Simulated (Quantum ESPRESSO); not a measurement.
## PdPt under changes of volume

One of the cells (15.117 Å³/atom); the others are scaled copies at fixed shape and fractional positions:

```
Pt Pd
1.0
     1.38340    0.79871    4.56037
    -1.38340    0.79871    4.56037
     0.00000   -1.59741    4.56037
Pt Pd
1 1
Direct
  0.50000 0.50000 0.50000
  0.00000 0.00000 0.00000
```

The cell comes from a database or a generator and needn't be the stable form of this composition.

- Program: Quantum ESPRESSO 7.5
- Functional: LDA
- Potentials or basis: GBRV 1.5 LDA
- Cutoff: 612 eV
- Density cutoff: 4898 eV
- k mesh: 11 × 11 × 11
- Occupations: fermi-dirac, width 0.05 eV
- Spin: no spin polarisation

```csv
volume (Å³/atom),energy over the lowest point (meV/atom),pressure (GPa)
14.210,2.84,4.1
14.512,0.00,-1.8
14.814,?,?
15.117,24.26,-11.4
15.419,48.90,-15.3
15.721,80.40,-18.7
16.024,117.86,-21.6
```

**Question.** What does the run at 14.814 Å³/atom give?

**Answer.** Energy over the lowest point 7.59 meV/atom; pressure -6.9 GPa.

Worked out: A Birch-Murnaghan fit of order 3 (a polynomial in V^(-2/3)) to the other rows has its minimum at 14.44 Å³/atom with B0 = V·E''(V) = 274 GPa and B' = 5.7 at fixed shape and positions, which overstates the stiffness. It gives 7.55 meV/atom at 14.814 Å³/atom, against the run's 7.59, and -dE/dV = -6.5 GPa, against -6.9.

Energies are extrapolated to zero smearing.

Run times: 7 timed runs behind this (LDA single point; inputs of 2 atoms) took 32 to 34 s of wall time each (median 33 s), on 2 MPI ranks of Intel Xeon 6975P-C (Granite Rapids). Launch command: `OMP_NUM_THREADS=1 mpirun -n 2 pw.x -nk 2 -in pw.in > pw.out`. The hosts were shared with other jobs, which can slow a run.
